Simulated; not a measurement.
# GaAsO₄ and a denser form

Level of theory: DFT PBE, scalar-relativistic, plane waves, PAW. All cells share a 420 eV cutoff and Γ-centred k meshes spaced at most about 0.3 Å⁻¹ (2π included). No spin polarisation.

All energies are static (0 K, no zero-point motion). All cells are relaxed at this level.

```csv
form,space group,conventional cell,V (Å³/atom),E over A (meV/atom)
A,P3_121 (No. 152),"a = 5.109 Å, c = 11.636 Å",14.61,0
B,I4_1/amd (No. 141),"a = 6.439 Å, c = 6.270 Å",10.83,232
```

Q: Estimate the pressure at which B overtakes A in enthalpy, neglecting compression.

A: With H = E + PV and fixed volumes, the enthalpies cross at P = ΔE/(V_A − V) for a denser form of volume V). For B: 0.232 eV / 3.78 Å³ = 0.0614 eV/Å³ = 9.8 GPa. (1 eV/Å³ = 160.2 GPa.) The more open form is usually the softer one, so ΔV shrinks under load and the true crossing tends to lie higher; dense phases that weren't computed may step in before it.

Origin: A, reached from a Materials Project cell; B, invented.
